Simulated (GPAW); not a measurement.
The system is SnS2 (Berndtite-2T).

```
CELL_PARAMETERS angstrom
3.63900 0.00000 0.00000
-1.81950 3.15147 0.00000
0.00000 0.00000 5.86800
ATOMIC_POSITIONS crystal
Sn 0.00000 0.00000 0.00000
S 0.66667 0.33333 0.75000
S 0.33333 0.66667 0.25000
```

| Property | Result |
| --- | --- |
| Program | GPAW 26.7.0 |
| Task | relaxation of cell and atoms |
| Functional | RPBE |
| Dispersion | D3(BJ) |
| Potentials or basis | the program's PAW data sets (release 1.2.1) made for this functional |
| Cutoff | 600 eV |
| Basis | pw |
| k mesh | 6 × 6 × 3 |
| Occupations | fermi-dirac, width 0.05 eV |
| Spin | no spin polarisation |

At the start: pressure -6.0 GPa; volume 22.43 Å³/atom.

**Question.** How do energy, volume and symmetry change on relaxing?

**Answer.** Over 12 steps the energy falls by 51.1 meV/atom and the volume is 19.33 Å³/atom (-13.8 %); space group P-3m1 (No. 164, to 0.05 Å).

The path:
| step | energy change (eV) | largest force (eV/Å) | pressure (GPa) | volume (Å³) |
| --- | --- | --- | --- | --- |
| 1 | 0.0000 | 0.2402 | -6.01 | 67.30 |
| 2 | -0.0306 | 0.0839 | -4.93 | 66.49 |
| 3 | -0.0895 | 0.5644 | 0.16 | 63.11 |
| 4 | -0.0980 | 0.4933 | 0.01 | 62.93 |
| 5 | -0.1275 | 0.0252 | -0.27 | 61.00 |
| 6 | -0.1284 | 0.0500 | -0.33 | 61.12 |
| 7 | -0.1308 | 0.0875 | -0.42 | 61.18 |
| 8 | -0.1366 | 0.1398 | -0.52 | 60.87 |
| 9 | -0.1454 | 0.1689 | -0.46 | 59.75 |
| 10 | -0.1507 | 0.1162 | -0.13 | 58.40 |
| 11 | -0.1528 | 0.0421 | -0.04 | 58.04 |
| 12 | -0.1533 | 0.0033 | -0.02 | 58.00 |

Final structure:
```yaml
crystal:
  lattice:
    - [3.50080, 0.00000, 0.00000]
    - [-1.75040, 3.03178, 0.00000]
    - [0.00000, 0.00000, 5.46480]
  atoms:
    - { symbol: Sn, position: [0.00000, 0.00000, 0.00000] }
    - { symbol: S, position: [0.66667, 0.33333, 0.72743] }
    - { symbol: S, position: [0.33333, 0.66667, 0.27257] }
```

Caveat: the real-space grid changes only in steps as the cell moves; the volume moved by -14 % from the deposited cell, more than functionals usually miss.

Timing: the RPBE+D3(BJ) cell relaxation behind this (3 atoms in its input) took 97 s of wall time on one thread of AMD EPYC 7R43 (Zen 3). The host was shared with other jobs.
